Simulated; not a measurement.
## Calculated electric field gradients for Mo2N

The cell is an entry of the Crystallography Open Database (COD), ions relaxed with PBE at fixed cell.

```
Mo N
1.0
    -2.10000    2.10000    4.00000
     2.10000   -2.10000    4.00000
     2.10000    2.10000   -4.00000
Mo N
4 2
Direct
  0.26103 0.26103 0.00000
  0.01103 0.51103 0.50000
  0.48897 0.98897 0.50000
  0.73897 0.73897 0.00000
  0.00000 0.00000 0.00000
  0.75000 0.25000 0.50000
```

Atom numbers follow the list; atoms alike are taken as one site, whose name carries the number of the first.

The numbers come from a DFT calculation (PBE, plane waves and PAW, scalar-relativistic, 420 eV cutoff, Γ-centred 16×16×16 k-points, Fermi–Dirac smearing 0.05 eV).

Conventions: |V_zz| ≥ |V_yy| ≥ |V_xx|, η = (V_xx − V_yy)/V_zz, C_Q = eQV_zz/h.

Mo-95: I = 5/2, Q = -22.00 mb; ¹⁴N: I = 1, Q = 20.44 mb. Quadrupole moments are those of Pyykkö's year-2017 table.

Problem. Which values are expected at the nuclei?

Solution. 

| site | atoms (order as listed) | first shell | V_zz (10²¹ V/m²) | η | C_Q (MHz) |
| --- | --- | --- | --- | --- | --- |
| Mo | 1, 2, 3, 4 | 3 N at 2.09–2.10 Å | -4.57 | 0.38 | 2.43 |
| N | 5, 6 | 6 Mo at 2.09–2.10 Å | 1.34 | 0.00 | 0.661 |

An axis of threefold or higher order runs through N, so V_zz lies along it and η is zero. At Mo V_zz stands upright on the plane through its three neighbours (within 1°).

At this cell the PBE pressure is 9 GPa, so with PBE the cell would grow if it were relaxed. The run finds no gap above 0.1 eV (a metal, or nearly one), so the gradients can move by 10 % or more with the k-mesh. Without spin–orbit coupling (the program notes it for Mo) the gradients can shift by some per cent, and by up to a factor of two, as the program warns.

The relaxation (4 steps) took 1.9 min of wall time (1.9 min of CPU time) and 1.1 GiB at its peak, on 1 thread of Intel Xeon 6975P-C (Granite Rapids) (x86_64; 16 cores open to the job, memory cap 3.0 GiB, no GPU), a shared host with a load of 0.6 a core.
